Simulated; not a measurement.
LaSe:

```
La Se
1.0
     0.00000    3.03000    3.03000
     3.03000    0.00000    3.03000
     3.03000    3.03000    0.00000
La Se
1 1
Direct
  0.00000 0.00000 0.00000
  0.50000 0.50000 0.50000
```

```yaml
Program: an electronic-structure code
Task: relaxation of cell and atoms
Functional: B3LYP
Potentials_or_basis: built-in PAW
Cutoff: "420 eV (not typed: the program's choice for these potentials)"
k_mesh: 4 × 4 × 4
Occupations: fermi-dirac, width 0.05 eV
Spin: no spin polarisation
```

At the start: volume 27.82 Å³/atom.

**Question.** How do energy, volume and symmetry change on relaxing?

**Answer.** It ends after 3 steps and the volume is 29.42 Å³/atom (+5.8 %); space group Fm-3m (No. 225, to 0.05 Å).

The path:
```csv
step,energy change (eV),largest force (eV/Å),volume (Å³)
1,0.0000,0.0000,55.64
2,-0.0400,0.0000,58.85
3,-0.0403,0.0000,58.85
```

Final structure:
```
CELL_PARAMETERS angstrom
0.00000 3.08720 3.08720
3.08720 0.00000 3.08720
3.08720 3.08720 0.00000
ATOMIC_POSITIONS crystal
La 0.00000 0.00000 0.00000
Se 0.50000 0.50000 0.50000
```

Caveat: the k mesh is coarse (spacing up to 0.45 Å⁻¹), so the values aren't converged, least of all with exact exchange; the magnetic or orbital state may not be the lowest; the plane-wave basis is chosen anew once the cell has moved, so the energies of steps on either side of that aren't comparable; the PAW data sets come from PBE, with cores solved anew for the run's functional, which leaves a small shift of forces and pressure.

Run time: the B3LYP cell relaxation behind this (2 atoms in its input) took 59 s of wall time on one NVIDIA H100 GPU, with 2 threads of AMD EPYC 7R13 (Zen 3). The host was shared, and the program was a development build.
